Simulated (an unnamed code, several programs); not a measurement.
In2S3 (started from an entry of an open crystallographic database), relaxed with PBE in the unnamed code (plane waves, PAW): it is trigonal, R-3c (No. 167); a = 6.664 Å, c = 17.884 Å in the conventional setting, 22.92 Å³ an atom. In is surrounded by 6 S at 2.59–2.73 Å; S is surrounded by 4 In at 2.59–2.73 Å. The cell was then scaled with its shape and fractional coordinates held, which makes it stiffer than a relaxed compression. Spin-unpolarised throughout; all numbers are computed.

```tsv
V (Å³/atom)	E (meV/atom)
21.548	20.83
22.236	4.89
22.924	0.00
24.299	16.58
```

Question: Pass a cubic E = c₀ + c₁u + c₂u² + c₃u³, with u = V − 22.752 Å³, through these points.

Answer: c₀ = 0.28, c₁ = -3.374, c₂ = 10.332, c₃ = -0.8659 (meV and Å³).

Question: Where is the minimum, and what bulk modulus follows?

Answer: dE/du = 0 at u = +0.167, so V₀ = 22.92 Å³. B = V₀ d²E/dV² = 22.92 × (2c₂ + 6c₃u) = 22.92 × 19.797 = 454 meV/Å³, and 1 meV/Å³ is 0.16022 GPa: 73 GPa. A third-order Birch-Murnaghan fit to all five points gives 22.92 Å³ and 72 GPa.

Question: Predict the energy and the pressure at the withheld volume, 23.611 Å³.

Answer: With u = +0.859: E ≈ 4.46 meV and P = −dE/dV ≈ -2.00 GPa. The run gives 4.40 meV and, from its stress, -1.98 GPa.

Timing: 5 of the runs behind this (PBE single point; inputs of 10 atoms) took 3.8 to 5.2 s of wall time each (median 4.4 s), on 2 threads of Arm Neoverse V2. Launch command: `dft run input.yaml --threads 2 --pin off --max-ram 3686MiB --backend cpu --events-out ev --progress --plain --runs-dir out`. The hosts were shared, so the times are rough. The unnamed code was a development build.
